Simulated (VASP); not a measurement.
Here is a VASP 6.6.1 calculation.

Contents of INCAR:

```
SYSTEM = WS2
  ALGO = Normal
  EDIFF = 1E-7
  EDIFFG = -0.005
  ENCUT = 600
  GGA = CA
  IBRION = 2
  ISIF = 3
  ISMEAR = 0
  KPAR = 4
  LASPH = .TRUE.
  LATTICE_CONSTRAINTS = .TRUE. .TRUE. .FALSE.
  LCHARG = .FALSE.
  LREAL = .FALSE.
  LWAVE = .FALSE.
  NELM = 80
  NSW = 90
  PREC = Accurate
  SIGMA = 0.03
```

KPOINTS

```
k-points
0
G
  12 12 1
  0 0 0
```

Contents of POSCAR:

```
WS2                                     
1.0
    3.1293435037     -0.0000000000      0.0000000000
   -1.5646717518      2.7100909675      0.0000000000
    0.0000000000      0.0000000000     33.6250000000
  S               W             
     6     3
Direct
     0.3333333300000021    0.6666666699999979    0.2725839163355008
     0.3333333300000021    0.6666666699999979    0.3655184681357546
     0.6666666699999979    0.3333333300000021    0.4534955323404307
     0.6666666699999979    0.3333333300000021    0.5465044676595696
     0.3333333300000021    0.6666666699999979    0.6344815318642453
     0.3333333300000021    0.6666666699999979    0.7274160836644992
     0.6666666699999979    0.3333333300000021    0.3190059952169028
     0.3333333300000021    0.6666666699999979    0.5000000000000000
     0.6666666699999979    0.3333333300000021    0.6809940047830969
```

Potentials or basis: VASP PAW LDA potentials, release 64 (S, W_sv).

Launch:

```sh
$ cat potpaw_LDA.64/S/POTCAR potpaw_LDA.64/W_sv/POTCAR > POTCAR
$ mpirun -np 4 vasp_std > vasp.out
```

(1) What does it give for the relaxed cell?

(2) What does it give for the space group after relaxing (to 0.05 Å)?

Answers

(1) a = 3.129 Å, b = 3.129 Å, c = 33.625 Å, α = 90.00°, β = 90.00°, γ = 120.00°.

(2) P-6m2 (No. 187).

The LDA cell relaxation behind this (9 atoms in its input) took 3.1 min of wall time on 4 MPI ranks of Intel Xeon 6975P-C (Granite Rapids). The host was shared, so the time is rough.
